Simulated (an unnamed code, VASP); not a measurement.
Given: the input of a run of the unnamed code on Ti2O.

File input.yaml:

```yaml
crystal:
  lattice:
    - [2.9194, 0.0, 0.0]
    - [-1.4597, 2.5282745638, 0.0]
    - [0.0, 0.0, 4.713]
  atoms:
    - { symbol: Ti, position: [0.3333333333, 0.6666666667, 0.72126] }
    - { symbol: Ti, position: [0.6666666667, 0.3333333333, 0.27874] }
    - { symbol: O, position: [0.0, 0.0, 0.0] }
hamiltonian:
  xc: { exchange: pbe, correlation: pbe, exx: { coeff: 0.05, omega: 0.2 } }
  pseudopotentials: { kind: paw }
kpoints:
  mp_grid: { grid: [5, 5, 3] }
scf:
  occupations: { method: fermi_dirac, width: 0.05 }
output:
  forces: true
  stress: true
  eigenvalues: true
```

Potentials or basis: unnamed-code PAW.

Run with:

```console
$ dft run input.yaml --threads 2 --pin off --max-ram 5632MiB --backend cpu --events-out ev --progress --plain --runs-dir out
```

Problem. Set up the same calculation for VASP 6.6.1. Potentials there: VASP PAW PBE potentials, release 64 (Ti_sv, O).

Solution. As run (the cutoff follows the program's own potentials):

POSCAR

```
Ti2O
1.0
    2.9194000000      0.0000000000      0.0000000000
   -1.4597000000      2.5282745638      0.0000000000
    0.0000000000      0.0000000000      4.7130000000
Ti O
2 1
Direct
    0.3333333333      0.6666666667      0.7212600000
    0.6666666667      0.3333333333      0.2787400000
    0.0000000000      0.0000000000      0.0000000000
```

The input INCAR.step1:

```
SYSTEM = Ti2O
ALGO = Normal ; EDIFF = 1E-5
ENCUT = 520 ; GGA = PE
ISIF = 2 ; ISMEAR = -1
LASPH = .True. ; LREAL = .False.
LWAVE = .True. ; NBANDS = 22
NELM = 60 ; PREC = Accurate
SIGMA = 0.05
```

Contents of INCAR.step2:

```
SYSTEM = Ti2O
AEXX = 0.05 ; ALGO = Normal
EDIFF = 1E-6 ; ENCUT = 520
GGA = PE ; HFSCREEN = 0.2
ISIF = 2 ; ISMEAR = -1
ISTART = 1 ; LASPH = .True.
LCHARG = .False. ; LHFCALC = .True.
LREAL = .False. ; LWAVE = .False.
NBANDS = 22 ; NELM = 60
PREC = Accurate ; PRECFOCK = Fast
SIGMA = 0.05
```

Contents of KPOINTS:

```
k-points
0
Gamma
  5 5 3
  0 0 0
```

Potentials or basis: VASP PAW PBE potentials, release 64 (Ti_sv, O).

Run with:

```sh
$ cat potpaw_PBE.64/Ti_sv/POTCAR potpaw_PBE.64/O/POTCAR > POTCAR
$ cp INCAR.step1 INCAR
$ mpirun -np 1 vasp_std > vasp.out
$ cp INCAR.step2 INCAR
$ mpirun -np 1 vasp_std > vasp.out
```

Both were run:

|  | VASP | unnamed code | unnamed code less VASP |
| --- | --- | --- | --- |
| gap on the k mesh at the Fermi level (eV) | none | none | - |
| pressure (GPa) | 10.9 | 10.8 | -0.12 |
| largest component of the traceless stress (GPa) | 5.29 | 5.27 | -0.018 |
| rms of the force components (eV/Å) | 0.467 | 0.491 | +0.0239 |

Atom by atom the forces differ by 0.024 eV/Å (rms over components). A gap of «none» marks a metal or a gap that the smearing closes.

Caveats: the k mesh is coarse (spacing up to 0.50 Å⁻¹), so the values aren't converged, least of all with exact exchange; the PAW data sets were made with another functional, which shifts forces and pressure a little (VASP); the pressure holds a Pulay correction of +0.3 GPa for the finite cutoff (unnamed code); the PAW data sets come from PBE, with cores solved anew for the run's functional, which leaves a small shift of forces and pressure (unnamed code); forces of over 1 eV/Å show positions far from the minimum, so gaps and moduli don't describe the material at rest (unnamed code); the thresholds are loose for stress (unnamed code).

Run times:

- unnamed code: 7.8 s of wall time on 1 NVIDIA H100 GPU, with 2 threads of an AMD EPYC 7R13 (Zen 3).

Each time is that of a single run on a shared host, so it is rough. A time includes anything else that the run computed. The unnamed code was a development build.
